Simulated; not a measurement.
Input file:

```yaml
crystal:
  lattice:
    - [3.988, 0.0, 0.0]
    - [0.0, 3.988, 0.0]
    - [0.0, 0.0, 3.988]
  atoms:
    - { symbol: In, position: [0.0, 0.0, 0.0] }
    - { symbol: Pt, position: [0.5, 0.5, 0.0] }
    - { symbol: Pt, position: [0.0, 0.5, 0.5] }
    - { symbol: Pt, position: [0.5, 0.0, 0.5] }
basis:
  ecutwfc: 420
kpoints:
  mp_grid: { grid: [4, 4, 4] }
hamiltonian:
  xc: pbe
scf:
  occupations: { method: gaussian, width: 0.1 }
output:
  forces: true
  stress: true
  eigenvalues: true
```

Launched with
```bash
dft run input.yaml --threads 1 --pin off --max-ram 2560MiB --backend cpu --events-out ev --progress --plain --runs-dir out
```

These are results of an electronic-structure code, DFT PBE, scalar-relativistic, plane waves, PAW, not measurements.

From the run's log, abridged:

```
Pseudopotentials: kind: paw
Pseudopotential: In, paw, valence charge 13, recommended cutoff 420 eV (normal)
Pseudopotential: Pt, paw, valence charge 18, recommended cutoff 420 eV (normal)
Functional definition: PBE
Crystal: 4 atoms, lattice volume = 63.426 Å³
Basis set: ecut = 420 eV, 1237 PW (Γ), exchange–correlation on 54×54×54 points (8 copies of the dense FFT grid, shifted against one another)
Bands: 41, of which v1, the nominal top of the filled ones, is band 34 counted from 1 (33 counted from 0)
Symmetry: 48 space group operations
Space group: Pm-3m (ITA 221), of the structure as read, at distance tolerance 4.0e-5 Å
k-points: 10 of 64
Initial density: superposition of atomic densities (neutral atoms: chi_scale 0, normalization atom), corrected by the library's trained network
Initial wavefunctions: pseudopotential atomic-orbital guess
Functional: x = pbe(κ = 0.804, μ = 0.21951497), c = pbe(β = 0.06672455)
SCF iter   1: F=—  HF=-43168.345887 eV  |F-HF|=—  |Δ(HF+E_count)|=         —  Δρ=3.23e-3  dr2=4.49e-3  ethr=1.77e-3  ⟨swp⟩=6.1  Hψ=1488  notcnv=0  defer=3
SCF iter   2: F=—  HF=-43168.347918 eV  |F-HF|=—  |Δ(HF+E_count)|=   2.03e-3  Δρ=1.71e-3  dr2=1.11e-3  ethr=6.70e-6  ⟨swp⟩=2.6  Hψ=748  notcnv=0  defer=3
SCF iter   3: F=—  HF=-43168.348305 eV  |F-HF|=—  |Δ(HF+E_count)|=   3.86e-4  Δρ=2.78e-4  dr2=3.56e-5  ethr=1.66e-6  ⟨swp⟩=2.0  Hψ=536  notcnv=0
automatic band count: iteration 3 solves 40 bands in place of 41: the levels show a gap, and the empty bands left out lie too high to hold charge; the band table lists the bands solved (type scf.n_extra_bands for more)
SCF iter   4: F=—  HF=-43168.348319 eV  |F-HF|=—  |Δ(HF+E_count)|=   1.40e-5  Δρ=5.27e-5  dr2=1.63e-6  ethr=5.31e-8  ⟨swp⟩=2.7  Hψ=548  notcnv=0
SCF iter   5: F=-43168.348319 eV  HF=-43168.348319 eV  |F-HF|=1.14e-9  |Δ(HF+E_count)|=   1.56e-7  Δρ=1.08e-5  dr2=3.66e-8  ethr=2.43e-9  ⟨swp⟩=2.5  Hψ=593  notcnv=0
SCF iter   6: F=-43168.348319 eV  HF=-43168.348319 eV  |F-HF|=9.60e-10  |Δ(HF+E_count)|=   6.94e-9  Δρ=2.30e-6  dr2=2.00e-9  ethr=5.46e-11  ⟨swp⟩=3.8  Hψ=1485  notcnv=0
SCF 1 converged in 6 iterations: F = -43168.348319 eV  dr2 = 2.00e-9
SCF converged after 6 iterations
Free energy (F): -43168.348319 eV
Harris-Foulkes:  -43168.348319 eV  (|F-HF|=9.60e-10)
Internal energy: -43168.341712 eV  (E = F + TS)
E sigma→0 (E₀):  -43168.345015 eV
Entropy (-TS):   -0.006607 eV (-1.652 meV/atom)
Fermi energy:    20.924211 eV
--- Per-component energies (eV) ---
  E_band       = -384.300367
  E_kinetic    = 2164.272556
  E_local      = -5492.004456  (includes V_loc(G=0)·N_el)
  E_nonlocal   = 968.165101
  E_hartree    = 2080.164075
  E_xc         = -1003.444414
  E_vxc        = -1011.835767  (∫ρ·V_xc dr)
  E_paw        = -32519.878912  (= ΣΔE_a)
  E_vpaw       = -1173.223590  (= ΣTr[D̂ρ^β])
  E_aug_tail   = 0.000616  (compensation charges beyond the density's cutoff)
  E_ewald      = -9365.616279
  E_smearing   = -0.006607  (= −TS)
--- Forces (eV/Å), atoms counted from 1 ---
  atom   1  In     0.00000000     0.00000000     0.00000000
  atom   2  Pt     0.00000000     0.00000000     0.00000000
  atom   3  Pt     0.00000000     0.00000000     0.00000000
  atom   4  Pt     0.00000000     0.00000000     0.00000000
--- Stress (GPa, compression-positive) ---
        9.753612       0.000000       0.000000
        0.000000       9.753612       0.000000
        0.000000       0.000000       9.753612
  P = ⅓ Tr σ = 9.7536 GPa (97.536 kbar)
--- Band table (eV; the first three rows and the last of 10) ---
  k-point 0: bands = ["-77.1657", "-77.1396", "-77.1396", "-31.5362", "-31.5362", "-31.5362", "-31.3793", "-31.3793", "-31.3793", "-31.2674", "-31.2674", "-31.2674", "6.5451", "6.5451", "6.6074", "6.6074", "6.6074", "10.3781", "14.2932", "15.7821", "15.7821", "15.7821", "15.9533", "15.9533", "18.9332", "18.9332", "18.9332", "20.1491", "20.1491", "20.9903", "21.2915", "21.2915", "21.2915", "21.5063", "21.5063", "21.5063", "26.7275", "28.0888", "28.0888", "30.2298"]
  k-point 1: bands = ["-77.1624", "-77.1429", "-77.1395", "-31.5152", "-31.5152", "-31.4995", "-31.3860", "-31.3860", "-31.3807", "-31.3079", "-31.2823", "-31.2823", "6.5803", "6.6160", "6.6179", "6.6400", "6.6400", "11.1222", "14.6794", "15.4841", "15.8847", "16.0349", "16.0349", "16.4946", "18.1760", "18.1760", "18.6942", "18.9453", "19.7542", "19.8645", "19.8645", "20.0249", "20.4200", "21.5080", "23.8783", "23.8783", "25.9156", "27.8601", "29.7918", "29.7918"]
  k-point 2: bands = ["-77.1570", "-77.1483", "-77.1395", "-31.4872", "-31.4872", "-31.4222", "-31.3992", "-31.3992", "-31.3891", "-31.3820", "-31.2977", "-31.2977", "6.6153", "6.6246", "6.6733", "6.6733", "6.6914", "12.9605", "13.3303", "15.5941", "16.0041", "16.3341", "16.3341", "17.4508", "17.7750", "17.7750", "17.9708", "18.4430", "18.7431", "18.9424", "18.9424", "19.0641", "20.2361", "21.5097", "25.0775", "26.8030", "26.8030", "27.3195", "27.3195", "27.6096"]
  k-point 9: bands = ["-77.1482", "-77.1482", "-77.1482", "-31.6122", "-31.5149", "-31.5149", "-31.5149", "-31.2865", "-31.2865", "-31.2865", "-31.2749", "-31.2749", "6.5470", "6.5470", "6.5470", "6.7518", "6.7518", "13.0748", "15.1569", "15.1569", "15.1569", "17.3792", "17.3792", "17.3792", "18.8937", "18.8937", "18.8937", "18.9518", "18.9518", "18.9518", "19.4411", "19.4411", "20.6786", "21.0598", "21.0598", "21.0598", "24.2042", "25.3045", "25.3045", "25.3045"]
```

The run converged.

The run took 0.96 s on 1 thread of Intel(R) Xeon(R) 6975P-C (Granite Rapids), on a shared host, peak memory 0.39 GiB.

The k mesh is coarse. Spin–orbit coupling is left out, which can shift energies with elements as heavy as these.